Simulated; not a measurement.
## Tuning gaps by epitaxial strain

Plane-wave DFT, PBE, scalar-relativistic PAW potentials, cutoff 420 eV, no spin-orbit coupling; no spin polarisation. Equal strain along a and b of the conventional cell, c and the atoms relaxed; gaps sought over the whole zone.

```csv
crystal,strain: gap (eV)
AlN (P6_3mc),-4.5 %: 4.438; -3.0 %: 4.410; -1.5 %: 4.333; +0.0 %: 4.034; +1.5 %: 3.735; +3.0 %: 3.445; +4.5 %: 3.168
AlP (F-43m),-3.0 %: 1.367; -2.0 %: 1.458; -1.0 %: 1.547; +0.0 %: 1.632; +1.0 %: 1.526; +2.0 %: 1.426; +3.0 %: 1.331
ZrO₂ (P4_2/nmc),-4.5 %: 4.390; -3.0 %: 4.287; -1.5 %: 4.172; +0.0 %: 4.034; +1.5 %: 3.746; +3.0 %: 3.465; +4.5 %: 3.195
SnO₂ (P4_2/mnm),-4.5 %: 1.087; -3.0 %: 0.942; -1.5 %: 0.804; +0.0 %: 0.681; +1.5 %: 0.577; +3.0 %: 0.500; +4.5 %: 0.451
```

Question: What are the slopes on either side of zero strain, and why can they differ?

Answer: AlN (P6_3mc) -199 and -199; AlP (F-43m) +85 and -106; ZrO₂ (P4_2/nmc) -92 and -192; SnO₂ (P4_2/mnm) -82 and -69 meV per % (over the first step on the compressive side, then on the tensile side; a positive slope means the gap grows as the plane is stretched). The slope drops from the first side to the second in AlP (F-43m), ZrO₂ (P4_2/nmc). The gap is the smallest distance between any valence top and conduction valley, so its slope drops where another pair takes over. In AlP (F-43m) the shear part of the strain lowers the cubic symmetry and splits a degenerate band edge or a set of equal valleys, and whichever member moves into the gap sets it on each side of zero. In ZrO₂ (P4_2/nmc) the strain keeps the symmetry, so nothing splits at zero; most likely two bands or valleys cross within a step of it. Relaxations kept the strained cell's symmetry, so distortions at large strain weren't sought, and coherent films seldom hold more than 2 to 3 %. Splitting by shear is how strain cuts scattering and transport mass in Si and Ge channels; masses under strain weren't computed. The slope of one pair of band edges is as a rule more reliable than the Kohn–Sham gap, while the strain at which pairs cross shifts with the functional.

Cost: about 11 core-minutes for the runs cited, on Arm Neoverse V1, Intel Xeon Platinum 8559C (Emerald Rapids), Intel Xeon 6975P-C (Granite Rapids) (shared hosts).